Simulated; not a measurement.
# PbO (Litharge) (P4/nmm): notebook

The runs below take PbO (Litharge) through relaxation of cell and atoms, with PBEsol.

Program: an electronic-structure code. These are calculated values, not measurements. Logs are shortened: lines on timing, memory, paths and dates and some standing lists are left out, and cuts for length are marked.

### 1 Starting point

The structure is tetragonal, space group P4/nmm (No. 129). The conventional cell has a = 3.990 Å, b = 3.990 Å, c = 5.010 Å, α = 90.00°, β = 90.00°, γ = 90.00°. Around Pb (site symmetry 4mm) lie 4 O at 2.33 Å. O (site symmetry -4m2) has 4 Pb at 2.33 Å as nearest neighbours.

### 2 Relaxation of cell and atoms, PBEsol

Input file input.yaml:

```yaml
crystal:
  lattice:
    - [3.99, 0.0, 0.0]
    - [0.0, 3.99, 0.0]
    - [0.0, 0.0, 5.01]
  atoms:
    - { symbol: Pb, position: [0.5, 0.0, 0.76] }
    - { symbol: Pb, position: [0.0, 0.5, 0.24] }
    - { symbol: O, position: [0.5, 0.5, 0.0] }
    - { symbol: O, position: [0.0, 0.0, 0.0] }
kpoints:
  mp_grid: { grid: [7, 7, 6] }
scf:
  occupations: { method: fermi_dirac, width: 0.05 }
hamiltonian:
  xc: pbesol
  pseudopotentials: { kind: all_electron, lapw: { basis_error: 0.002 } }
output:
  forces: true
  stress: true
relax:
  f_tol: 0.02
  max_steps: 60
  cell: {}
```

Potentials or basis: all-electron LAPW, scalar-relativistic.

Launch:

```
$ dft run input.yaml --threads 2 --pin off --max-ram 8192MiB --backend cpu --events-out ev --progress --plain --runs-dir out
```

What it wrote:

```text
Warning: RAYON_NUM_THREADS=2 ignored (pool sized by the plan → 2); use --threads N
The last accepted step is kept in <dir> (removed where the run ends without a failure and the disk answers)
LAPW: plane waves up to 9.081 Å⁻¹, error target 2.0e-3 eV per atom; small_component_spin mean_spin; O in spheres of 0.991 Å, 8 of its electrons in bands, Dirac shells []; Pb in spheres of 1.268 Å, 46 of its electrons in bands, Dirac shells [] (how accurate: hamiltonian.pseudopotentials.lapw.basis_error, Limitations)
Engine: dft, x86_64-unknown-linux-gnu
Pseudopotentials: kind: all_electron
Pseudopotential: Pb, LAPW, valence charge 46, lapw/all_electron/scalar/gaussian/Pb, Koelling and Harmon's equation, gaussian nucleus
Pseudopotential: O, LAPW, valence charge 8, lapw/all_electron/scalar/gaussian/O, Koelling and Harmon's equation, gaussian nucleus
Functional definition: PBEsol
  exchange = pbesol_x
  correlation = pbesol_c
Crystal: 4 atoms, lattice volume = 79.760 Å³
Basis set: ecut = 314.21366034636026 eV, 1019 PW (Γ), exchange–correlation at level 2
Bands: 65, of which v1, the nominal top of the filled ones, is band 54 counted from 1 (53 counted from 0)
Symmetry: 16 space group operations
Space group: P4/nmm (ITA 129), of the structure as read, at distance tolerance 4.3e-5 Å
k-points: 40 of 294
Non-local potential: Pb, projectors of the file, none
Non-local potential: O, projectors of the file, none
Initial density: superposition of atomic densities (chi_scale 0.1, normalization cell, long waves kept (reshape's long-wave potential 0.19 eV rms))
Initial wavefunctions: plane waves of lowest kinetic energy (no species holds an atomic orbital)
Functional: x = pbesol(κ = 0.804, μ = 0.12345679012345678), c = pbesol(β = 0.046)
iter 1 solved again at ethr=9.31e-3 eV; its pass at ethr=1.00e-1 eV (dr2=1.01e1 eV) is discarded
SCF iter   1: F=—  HF=-1139917.542506 eV  |F-HF|=—  |Δ(HF+E_count)|=         —  Δρ=8.58e-2  dr2=1.01e1  ethr=9.31e-3  ⟨swp⟩=2.0  Hψ=15631  notcnv=0
preconditioner: auto → Resta (q_TF=auto, 2.870 Å⁻¹)  ε∞=2.8  [insulator: Δε(μ)=3.054 eV  Ē_g=19.599 eV  σ=0.050 eV  W_gap=1.00  n_scr=28 (ndim 8)  ℏωp=26.3 eV  f_vac=0.250  D(μ)=0.00/eV (n_scr^D=0)  ε∞_Penn≈2.8]
iter 2 solved again at ethr=8.78e-4 eV; its pass at ethr=9.31e-3 eV (dr2=9.48e-1 eV) is discarded
SCF iter   2: F=—  HF=-1139914.397240 eV  |F-HF|=—  |Δ(HF+E_count)|=    3.15e0  Δρ=3.11e-2  dr2=9.49e-1  ethr=8.78e-4  ⟨swp⟩=2.0  Hψ=12716  notcnv=0
SCF iter   3: F=—  HF=-1139913.367301 eV  |F-HF|=—  |Δ(HF+E_count)|=    1.03e0  Δρ=2.15e-2  dr2=6.33e-1  ethr=8.78e-4  ⟨swp⟩=3.0  Hψ=7840  notcnv=0
SCF iter   4: F=—  HF=-1139913.338000 eV  |F-HF|=—  |Δ(HF+E_count)|=         —  Δρ=1.37e-2  dr2=3.13e-1  ethr=5.86e-4  ⟨swp⟩=3.0  Hψ=7623  notcnv=0
the basis was enlarged: its passes take 214.3 KiB over the memory plan, 2 of 2 planned eigensolver slots
SCF iter   5: F=—  HF=-1139913.277799 eV  |F-HF|=—  |Δ(HF+E_count)|=   6.02e-2  Δρ=8.44e-3  dr2=1.10e-1  ethr=2.90e-4  ⟨swp⟩=2.0  Hψ=7678  notcnv=0
SCF iter   6: F=—  HF=-1139913.241593 eV  |F-HF|=—  |Δ(HF+E_count)|=   3.62e-2  Δρ=1.32e-3  dr2=2.61e-3  ethr=1.02e-4  ⟨swp⟩=2.0  Hψ=7511  notcnv=0
SCF iter   7: F=—  HF=-1139913.240397 eV  |F-HF|=—  |Δ(HF+E_count)|=   1.20e-3  Δρ=2.15e-4  dr2=5.89e-5  ethr=2.42e-6  ⟨swp⟩=2.5  Hψ=7470  notcnv=0
SCF iter   8: F=—  HF=-1139913.240417 eV  |F-HF|=—  |Δ(HF+E_count)|=   2.00e-5  Δρ=1.03e-4  dr2=1.52e-5  ethr=5.45e-8  ⟨swp⟩=3.0  Hψ=7708  notcnv=0
SCF iter   9: F=—  HF=-1139913.240421 eV  |F-HF|=—  |Δ(HF+E_count)|=   4.23e-6  Δρ=2.46e-5  dr2=9.71e-7  ethr=1.41e-8  ⟨swp⟩=3.0  Hψ=7552  notcnv=0
SCF iter  10: F=—  HF=-1139913.240422 eV  |F-HF|=—  |Δ(HF+E_count)|=   8.44e-7  Δρ=8.09e-6  dr2=1.07e-7  ethr=9.00e-10  ⟨swp⟩=3.0  Hψ=7729  notcnv=0
SCF iter  11: F=-1139913.240422 eV  HF=-1139913.240422 eV  |F-HF|=0.00e0  |Δ(HF+E_count)|=   6.71e-8  Δρ=1.20e-6  dr2=1.94e-9  ethr=9.87e-11  ⟨swp⟩=3.0  Hψ=7708  notcnv=0
SCF 1 converged in 11 iterations: F = -1139913.240422 eV  dr2 = 1.94e-9
relax step   1: F+E_penalty+E_count = -1139913.24042175 eV  Δ(F+E_penalty+E_count) = +0.000e0 eV  max|allowed force component| = 3.262e-1 eV/Å  Δτ_max = 0.0000 Å  P = -0.882 GPa  Ω = 79.760 Å³  (11 SCF iters, accepted)
Crystal: 4 atoms, lattice volume = 81.987 Å³
Basis set: ecut = 308.49784991525405 eV, 1019 PW (Γ), exchange–correlation at level 2
Initial density: handed on by an earlier stage of this run
Initial wavefunctions: those handed on with the density
iter 1 solved again at ethr=9.78e-6 eV; its pass at ethr=1.00e-1 eV (dr2=1.06e-2 eV) is discarded
SCF iter   1: F=—  HF=-1139913.226790 eV  |F-HF|=—  |Δ(HF+E_count)|=         —  Δρ=3.42e-3  dr2=1.07e-2  ethr=9.78e-6  ⟨swp⟩=3.9  Hψ=14009  notcnv=0
preconditioner: auto → Resta (q_TF=auto, 2.857 Å⁻¹)  ε∞=2.9  [insulator: Δε(μ)=1.698 eV  Ē_g=19.043 eV  σ=0.050 eV  W_gap=1.00  n_scr=28 (ndim 8)  ℏωp=25.9 eV  f_vac=0.339  D(μ)=0.00/eV (n_scr^D=0)  ε∞_Penn≈2.9]
SCF iter   2: F=—  HF=-1139913.223820 eV  |F-HF|=—  |Δ(HF+E_count)|=   2.97e-3  Δρ=1.76e-3  dr2=6.43e-3  ethr=9.78e-6  ⟨swp⟩=3.0  Hψ=7668  notcnv=0
SCF iter   3: F=—  HF=-1139913.221429 eV  |F-HF|=—  |Δ(HF+E_count)|=   2.39e-3  Δρ=9.93e-4  dr2=1.22e-3  ethr=5.95e-6  ⟨swp⟩=2.6  Hψ=7471  notcnv=0
iter 4 solved again at ethr=8.70e-8 eV; its pass at ethr=1.13e-6 eV (dr2=9.39e-5 eV) is discarded
SCF iter   4: F=—  HF=-1139913.221407 eV  |F-HF|=—  |Δ(HF+E_count)|=   2.21e-5  Δρ=2.54e-4  dr2=9.38e-5  ethr=8.70e-8  ⟨swp⟩=2.0  Hψ=12731  notcnv=0
SCF iter   5: F=—  HF=-1139913.221426 eV  |F-HF|=—  |Δ(HF+E_count)|=   1.95e-5  Δρ=7.99e-5  dr2=6.80e-6  ethr=8.69e-8  ⟨swp⟩=3.0  Hψ=7542  notcnv=0
SCF iter   6: F=—  HF=-1139913.221432 eV  |F-HF|=—  |Δ(HF+E_count)|=   5.24e-6  Δρ=2.34e-5  dr2=5.85e-7  ethr=6.29e-9  ⟨swp⟩=3.0  Hψ=7657  notcnv=0
SCF iter   7: F=—  HF=-1139913.221432 eV  |F-HF|=—  |Δ(HF+E_count)|=   5.49e-7  Δρ=1.12e-5  dr2=1.25e-7  ethr=5.42e-10  ⟨swp⟩=3.0  Hψ=7654  notcnv=0
SCF iter   8: F=-1139913.221432 eV  HF=-1139913.221432 eV  |F-HF|=2.07e-8  |Δ(HF+E_count)|=   1.98e-7  Δρ=3.09e-6  dr2=1.12e-8  ethr=1.15e-10  ⟨swp⟩=3.0  Hψ=7754  notcnv=0
SCF 2 converged in 8 iterations: F = -1139913.221432 eV  dr2 = 1.12e-8
relax step   2: F+E_penalty+E_count = -1139913.22143229 eV  Δ(F+E_penalty+E_count) = +1.899e-2 eV  max|allowed force component| = 5.844e-1 eV/Å  Δτ_max = 0.0806 Å  P = +1.218 GPa  Ω = 81.987 Å³  (8 SCF iters, rejected (line search))
Crystal: 4 atoms, lattice volume = 80.516 Å³
Basis set: ecut = 312.2417681084466 eV, 1019 PW (Γ), exchange–correlation at level 2
iter 1 solved again at ethr=4.29e-6 eV; its pass at ethr=1.00e-1 eV (dr2=4.63e-3 eV) is discarded
SCF iter   1: F=—  HF=-1139913.249735 eV  |F-HF|=—  |Δ(HF+E_count)|=         —  Δρ=2.25e-3  dr2=4.68e-3  ethr=4.29e-6  ⟨swp⟩=3.8  Hψ=13953  notcnv=0
preconditioner: auto → Resta (q_TF=auto, 2.865 Å⁻¹)  ε∞=2.9  [insulator: Δε(μ)=1.458 eV  Ē_g=19.059 eV  σ=0.050 eV  W_gap=1.00  n_scr=28 (ndim 8)  ℏωp=26.2 eV  f_vac=0.319  D(μ)=0.00/eV (n_scr^D=0)  ε∞_Penn≈2.9]
SCF iter   2: F=—  HF=-1139913.248456 eV  |F-HF|=—  |Δ(HF+E_count)|=   1.28e-3  Δρ=1.17e-3  dr2=2.94e-3  ethr=4.29e-6  ⟨swp⟩=3.0  Hψ=7653  notcnv=0
SCF iter   3: F=—  HF=-1139913.247539 eV  |F-HF|=—  |Δ(HF+E_count)|=   9.18e-4  Δρ=7.17e-4  dr2=6.52e-4  ethr=2.72e-6  ⟨swp⟩=2.2  Hψ=7449  notcnv=0
iter 4 solved again at ethr=5.06e-8 eV; its pass at ethr=6.04e-7 eV (dr2=5.47e-5 eV) is discarded
SCF iter   4: F=—  HF=-1139913.247500 eV  |F-HF|=—  |Δ(HF+E_count)|=   3.90e-5  Δρ=1.96e-4  dr2=5.46e-5  ethr=5.06e-8  ⟨swp⟩=2.0  Hψ=12722  notcnv=0
SCF iter   5: F=—  HF=-1139913.247508 eV  |F-HF|=—  |Δ(HF+E_count)|=   8.63e-6  Δρ=5.98e-5  dr2=3.68e-6  ethr=5.06e-8  ⟨swp⟩=3.0  Hψ=7525  notcnv=0
SCF iter   6: F=—  HF=-1139913.247512 eV  |F-HF|=—  |Δ(HF+E_count)|=   3.07e-6  Δρ=1.62e-5  dr2=2.65e-7  ethr=3.41e-9  ⟨swp⟩=3.0  Hψ=7637  notcnv=0
SCF iter   7: F=-1139913.247512 eV  HF=-1139913.247512 eV  |F-HF|=6.38e-8  |Δ(HF+E_count)|=   1.19e-7  Δρ=7.48e-6  dr2=5.45e-8  ethr=2.45e-10  ⟨swp⟩=3.0  Hψ=7673  notcnv=0
SCF 3 converged in 7 iterations: F = -1139913.247512 eV  dr2 = 5.45e-8
relax step   3: F+E_penalty+E_count = -1139913.24751174 eV  Δ(F+E_penalty+E_count) = -7.090e-3 eV  max|allowed force component| = 5.052e-3 eV/Å  Δτ_max = 0.0286 Å  P = -0.116 GPa  Ω = 80.516 Å³  (7 SCF iters, accepted)
Crystal: 4 atoms, lattice volume = 80.590 Å³
Basis set: ecut = 312.0508687518737 eV, 1019 PW (Γ), exchange–correlation at level 2
iter 1 solved again at ethr=8.45e-8 eV; its pass at ethr=1.00e-1 eV (dr2=9.12e-5 eV) is discarded
SCF iter   1: F=—  HF=-1139913.247807 eV  |F-HF|=—  |Δ(HF+E_count)|=         —  Δρ=1.52e-4  dr2=1.73e-5  ethr=8.45e-8  ⟨swp⟩=4.8  Hψ=14096  notcnv=0
preconditioner: auto → Resta (q_TF=auto, 2.865 Å⁻¹)  ε∞=2.9  [insulator: Δε(μ)=1.490 eV  Ē_g=19.064 eV  σ=0.050 eV  W_gap=1.00  n_scr=28 (ndim 8)  ℏωp=26.2 eV  f_vac=0.321  D(μ)=0.00/eV (n_scr^D=0)  ε∞_Penn≈2.9]
SCF iter   2: F=—  HF=-1139913.247800 eV  |F-HF|=—  |Δ(HF+E_count)|=   6.45e-6  Δρ=8.68e-5  dr2=1.15e-5  ethr=1.60e-8  ⟨swp⟩=3.0  Hψ=7588  notcnv=0
SCF iter   3: F=—  HF=-1139913.247798 eV  |F-HF|=—  |Δ(HF+E_count)|=   2.26e-6  Δρ=5.79e-5  dr2=2.79e-6  ethr=1.07e-8  ⟨swp⟩=2.1  Hψ=7446  notcnv=0
SCF iter   4: F=—  HF=-1139913.247799 eV  |F-HF|=—  |Δ(HF+E_count)|=   4.18e-7  Δρ=2.31e-5  dr2=5.17e-7  ethr=2.58e-9  ⟨swp⟩=2.0  Hψ=7440  notcnv=0
iter 5 solved again at ethr=2.43e-11 eV; its pass at ethr=4.79e-10 eV (dr2=2.63e-8 eV) is discarded
SCF iter   5: F=-1139913.247799 eV  HF=-1139913.247799 eV  |F-HF|=1.37e-8  |Δ(HF+E_count)|=   1.56e-7  Δρ=5.07e-6  dr2=2.62e-8  ethr=2.43e-11  ⟨swp⟩=2.0  Hψ=12841  notcnv=0
SCF 4 converged in 5 iterations: F = -1139913.247799 eV  dr2 = 2.62e-8
relax step   4: F+E_penalty+E_count = -1139913.24779874 eV  Δ(F+E_penalty+E_count) = -2.870e-4 eV  max|allowed force component| = 2.079e-3 eV/Å  Δτ_max = 0.0021 Å  P = -0.041 GPa  Ω = 80.590 Å³  (5 SCF iters, accepted)
Crystal: 4 atoms, lattice volume = 80.801 Å³
Basis set: ecut = 311.5091467733921 eV, 1019 PW (Γ), exchange–correlation at level 2
iter 1 solved again at ethr=5.84e-8 eV; its pass at ethr=1.00e-1 eV (dr2=6.30e-5 eV) is discarded
SCF iter   1: F=—  HF=-1139913.248035 eV  |F-HF|=—  |Δ(HF+E_count)|=         —  Δρ=3.00e-4  dr2=6.66e-5  ethr=5.84e-8  ⟨swp⟩=5.0  Hψ=14592  notcnv=0
preconditioner: auto → Resta (q_TF=auto, 2.863 Å⁻¹)  ε∞=2.9  [insulator: Δε(μ)=1.498 eV  Ē_g=19.059 eV  σ=0.050 eV  W_gap=1.00  n_scr=28 (ndim 8)  ℏωp=26.1 eV  f_vac=0.324  D(μ)=0.00/eV (n_scr^D=0)  ε∞_Penn≈2.9]
SCF iter   2: F=—  HF=-1139913.248024 eV  |F-HF|=—  |Δ(HF+E_count)|=   1.14e-5  Δρ=1.71e-4  dr2=4.04e-5  ethr=5.84e-8  ⟨swp⟩=3.0  Hψ=7624  notcnv=0
SCF iter   3: F=—  HF=-1139913.248011 eV  |F-HF|=—  |Δ(HF+E_count)|=   1.30e-5  Δρ=1.13e-4  dr2=1.07e-5  ethr=3.75e-8  ⟨swp⟩=2.2  Hψ=7450  notcnv=0
SCF iter   4: F=—  HF=-1139913.248013 eV  |F-HF|=—  |Δ(HF+E_count)|=   2.12e-6  Δρ=4.11e-5  dr2=1.64e-6  ethr=9.87e-9  ⟨swp⟩=2.0  Hψ=7440  notcnv=0
iter 5 solved again at ethr=7.43e-11 eV; its pass at ethr=1.52e-9 eV (dr2=8.03e-8 eV) is discarded
SCF iter   5: F=-1139913.248013 eV  HF=-1139913.248013 eV  |F-HF|=6.64e-8  |Δ(HF+E_count)|=   6.01e-7  Δρ=8.69e-6  dr2=8.02e-8  ethr=7.43e-11  ⟨swp⟩=2.0  Hψ=12854  notcnv=0
SCF 5 converged in 5 iterations: F = -1139913.248013 eV  dr2 = 8.02e-8
relax step   5: F+E_penalty+E_count = -1139913.24801335 eV  Δ(F+E_penalty+E_count) = -2.146e-4 eV  max|allowed force component| = 2.694e-3 eV/Å  Δτ_max = 0.0039 Å  P = +0.030 GPa  Ω = 80.801 Å³  (5 SCF iters, accepted)
iter 1 solved again at ethr=7.55e-11 eV; its pass at ethr=1.00e-1 eV (dr2=8.15e-8 eV) is discarded
SCF iter   1: F=—  HF=-1139913.248035 eV  |F-HF|=—  |Δ(HF+E_count)|=         —  Δρ=1.94e-5  dr2=8.49e-8  ethr=7.55e-11  ⟨swp⟩=5.0  Hψ=16472  notcnv=0  reapply=2
preconditioner: auto → Resta (q_TF=auto, 2.863 Å⁻¹)  ε∞=2.9  [insulator: Δε(μ)=1.495 eV  Ē_g=19.059 eV  σ=0.050 eV  W_gap=1.00  n_scr=28 (ndim 8)  ℏωp=26.1 eV  f_vac=0.323  D(μ)=0.00/eV (n_scr^D=0)  ε∞_Penn≈2.9]
SCF iter   2: F=-1139913.248036 eV  HF=-1139913.248035 eV  |F-HF|=1.13e-6  |Δ(HF+E_count)|=   1.71e-7  Δρ=1.05e-5  dr2=3.83e-8  ethr=7.55e-11  ⟨swp⟩=3.0  Hψ=7654  notcnv=0
SCF 6 converged in 2 iterations: F = -1139913.248036 eV  dr2 = 3.83e-8
relax step   6: F+E_penalty+E_count = -1139913.24803578 eV  Δ(F+E_penalty+E_count) = -2.243e-5 eV  max|allowed force component| = 2.650e-3 eV/Å  Δτ_max = 0.0000 Å  P = +0.030 GPa  Ω = 80.801 Å³  stress off target by 3.25e-2 GPa  SCF on the basis re-selected at this cell (its energy is not comparable with the rows above)  (2 SCF iters)
basis re-selected at this cell: Δ(F+E_penalty+E_count) = -2.243e-5 eV, ΔP = -0.000 GPa vs the last step (what re-selecting the basis moved, after the strain that the cell walked since its last selection, with what the two solves' SCF thresholds leave and, on support functions, any second-order correction that the steps lacked; it is no measure of the basis error at this ecutwfc). This SCF's stress stands 3.25e-2 GPa from its target on what of the cell is left free (relax.cell.stress_tol is 5.00e-2 GPa) and its largest allowed force component is 2.65e-3 eV/Å (relax.f_tol is 2.00e-2 eV/Å): within both
SCF converged after 2 iterations
Free energy (F): -1139913.248036 eV
Harris-Foulkes:  -1139913.248035 eV  (|F-HF|=1.13e-6)
Internal energy: -1139913.248036 eV  (E = F + TS)
E sigma→0 (E₀):  -1139913.248036 eV
Entropy (-TS):   -0.000000 eV (-0.000 meV/atom)
Fermi energy:    12.451436 eV
--- Per-component energies (eV) ---
  E_band       = -14194.768915
  E_kinetic    = 1313536.315073
  E_xc         = -21306.957086
  E_electrostatic = -2432142.606023  (all electrons and nuclei)
  E_smearing   = -0.000000  (= −TS)
  E_closure    = 0.000000  (closes the sum)
  E_atoms      = -1139890.396477  (free atoms, spherical and without spin; not in F)
  Σ components = -1139913.248036   (vs F -1139913.248036, Δ=0.00e0)
  Basis errors (estimates in eV, not in F): energy 9.0e-4 per atom: plane waves 8.1e-4 (4.8e-4 summed), levels above the bands 2.9e-103, relativity 1.6e-7, radial functions 9.6e-5, core shells 9.3e-8; eigenvalues (radial functions only) 2.9e-5; not estimated: angular momenta, meshes, grids; target (lapw.basis_error) 2.0e-3; muffin-tin radii O 0.995 Å, Pb 1.274 Å
--- Forces (eV/Å), atoms counted from 1 ---
  atom   1  Pb     0.00000000     0.00000000    -0.00265038
  atom   2  Pb     0.00000000     0.00000000     0.00265038
  atom   3  O     -0.00000000     0.00000000     0.00000000
  atom   4  O     -0.00000000     0.00000000    -0.00000000
  max |Σ_I F_I| component: 7.45e-19 eV/Å
--- Stress (GPa, compression-positive) ---
        0.029393       0.000000       0.000000
        0.000000       0.029393       0.000000
        0.000000       0.000000       0.032541
  P = ⅓ Tr σ = 0.0304 GPa (0.304 kbar)
--- Relaxed structure (5 steps of the walk, 4 accepted, 1 SCFs on fresh bases) ---
  F+E_penalty+E_count = -1139913.24803578 eV   max|allowed force component| = 2.650e-3 eV/Å   (the final SCF, on the basis selected at the relaxed cell)
  cell:  # Å, volume = 80.8007 Å³
    - [3.987643960642939, -1.7851945085768038e-34, 0.0]
    - [-1.7851945085768038e-34, 3.987643960642939, 0.0]
    - [0.0, 0.0, 5.081385629308001]
  atoms:
    - { symbol: Pb, position: [0.5, 1.4141285423425768e-37, 0.7668995322844081] }
    - { symbol: Pb, position: [-7.047073902673964e-36, 0.5, 0.23310046771559176] }
    - { symbol: O, position: [0.5, 0.5, 3.844171545683105e-35] }
    - { symbol: O, position: [7.188486756908225e-36, -1.4141285423426016e-37, -3.844171545683105e-35] }
```

Run time: 55 s. Hardware: 2 threads of Intel Xeon 6975P-C (Granite Rapids), shared host; peak memory 0.69 GiB.

Results:

* Free energy: -1139913.2480 eV
* Relaxed volume: 20.20 Å³/atom
* Relaxed cell: a = 3.988 Å, b = 3.988 Å, c = 5.081 Å, α = 90.00°, β = 90.00°, γ = 90.00°
* Space group after relaxing (to 0.05 Å): P4/nmm (No. 129)
* Energy gained by relaxing: 1.9 meV/atom
* Ionic steps: 5
* Pressure after relaxing: 0.0 GPa
* Band gap on the k mesh: 1.50 eV

Forces in eV/Å, atoms in the order of the input:
```
Pb   0.000  0.000 -0.003
Pb   0.000  0.000  0.003
O    0.000  0.000  0.000
O    0.000  0.000  0.000
```

The path:
```
step  energy change (eV)  largest force (eV/Å)  volume (Å³)
   1              0.0000                0.3262        79.76
   2             -0.0071                0.0051        80.52
   3             -0.0074                0.0021        80.59
   4             -0.0076                0.0027        80.80
   5             -0.0076                0.0027        80.80
```

Final structure:
```
Pb O
1.0
     3.98764    0.00000    0.00000
     0.00000    3.98764    0.00000
     0.00000    0.00000    5.08139
Pb O
2 2
Cartesian
  1.9938 0.0000 3.8969
  0.0000 1.9938 1.1845
  1.9938 1.9938 0.0000
  0.0000 0.0000 0.0000
```

Caveat: spin-orbit coupling is left out, which as a rule narrows the gap of such compounds by several tenths of an eV; an odd mesh through Γ misses points on the zone boundary, where band edges often lie. Zero-point motion and thermal expansion aren't in these numbers.

### 3 Relaxation of cell and atoms, PBEsol, target pressure 5 GPa, at which the enthalpy is minimised

Changes to input.yaml since step 2:

```diff
@@ -23,2 +23,2 @@
   max_steps: 60
-  cell: {}
+  cell: { p_target: 5 }
```

Potentials or basis: all-electron LAPW, scalar-relativistic.

Launch:

```
$ dft run input.yaml --threads 2 --pin off --max-ram 8192MiB --backend cpu --events-out ev --progress --plain --runs-dir out
```

Run time: 67 s. Hardware: 2 threads of Intel Xeon 6975P-C (Granite Rapids), shared host; peak memory 0.66 GiB.

It converged, with:

| Item | Value |
| --- | --- |
| Free energy | -1139913.1090 eV |
| Relaxed volume | 17.42 Å³/atom |
| Relaxed cell | a = 3.957 Å, b = 3.957 Å, c = 4.449 Å, α = 90.00°, β = 90.00°, γ = 90.00° |
| Space group after relaxing (to 0.05 Å) | P4/nmm (No. 129) |
| Energy change on relaxing (the enthalpy is what falls) | +32.8 meV/atom |
| Ionic steps | 6 |
| Pressure after relaxing | 5.0 GPa |
| Largest force after relaxing | 0.004 eV/Å |
| Band gap on the k mesh | 1.07 eV |

Forces on the atoms (eV/Å):
```
Pb   0.000  0.000  0.004
Pb   0.000  0.000 -0.004
O    0.000  0.000  0.000
O    0.000  0.000  0.000
```

The path:
| step | energy change (eV) | largest force (eV/Å) | volume (Å³) |
| --- | --- | --- | --- |
| 1 | 0.0000 | 0.3262 | 79.76 |
| 2 | 0.1112 | 0.1419 | 71.55 |
| 3 | 0.1333 | 0.1001 | 70.02 |
| 4 | 0.1209 | 0.0217 | 70.05 |
| 5 | 0.1321 | 0.0039 | 69.68 |
| 6 | 0.1314 | 0.0036 | 69.68 |

Final structure:
```cif
data_structure
_symmetry_space_group_name_H-M 'P 1'
_symmetry_Int_Tables_number 1
_cell_length_a 3.9575
_cell_length_b 3.9575
_cell_length_c 4.4494
_cell_angle_alpha 90.000
_cell_angle_beta 90.000
_cell_angle_gamma 90.000
_cell_volume 69.68
loop_
_atom_site_label
_atom_site_type_symbol
_atom_site_fract_x
_atom_site_fract_y
_atom_site_fract_z
_atom_site_occupancy
Pb1 Pb 0.50000 0.00000 0.73671 1
Pb2 Pb 0.00000 0.50000 0.26329 1
O1 O 0.50000 0.50000 0.00000 1
O2 O 0.00000 0.00000 0.00000 1
```

Caveat: spin-orbit coupling is left out, which as a rule narrows the gap of such compounds by several tenths of an eV; an odd mesh through Γ misses points on the zone boundary, where band edges often lie.

[end of part 1 of 2]
